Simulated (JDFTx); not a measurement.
The system is In2Au.

```
Au In
1.0
     0.00000    3.25100    3.25100
     3.25100    0.00000    3.25100
     3.25100    3.25100    0.00000
Au In
1 2
Direct
  0.00000 0.00000 0.00000
  0.75000 0.75000 0.75000
  0.25000 0.25000 0.25000
```

Base run:

- Program: JDFTx 1.7.0 (patched build)
- Functional: PBEsol
- Potentials or basis: PseudoDojo-SR-PBEsol-0.4.1-standard with smoothed tails
- Cutoff: 1034 eV
- Density cutoff: 8272 eV
- k mesh: 7 × 7 × 7
- Occupations: fermi-dirac, width 0.05 eV
- Spin: no spin polarisation

Its results: band gap on the k mesh none (metal or under the smearing width); pressure 1.6 GPa.

**Question.** The run is repeated on the same cell with these changes: functional from PBEsol to LDA; potentials or basis from PseudoDojo-SR-PBEsol-0.4.1-standard with smoothed tails to PseudoDojo-SR-LDA-0.4.1-standard with smoothed tails; cutoff from 1034 eV to 952 eV; density cutoff from 8272 eV to 7619 eV. What comes out?

**Answer.** Band gap on the k mesh none (metal or under the smearing width); pressure -1.0 GPa.

Caveats: the empty levels aren't tightly converged.

Not every run made on this cell is shown here.

Wall time of the runs with 3 atoms in the input: LDA single point, 3 min on one thread of Intel Xeon Platinum 8259CL (Skylake/Cascade Lake); PBEsol single point, 3.6 min on one thread of Arm Neoverse V2. The times give a sense of scale, and aren't a controlled comparison. The hosts were shared with other jobs, which can slow a run.
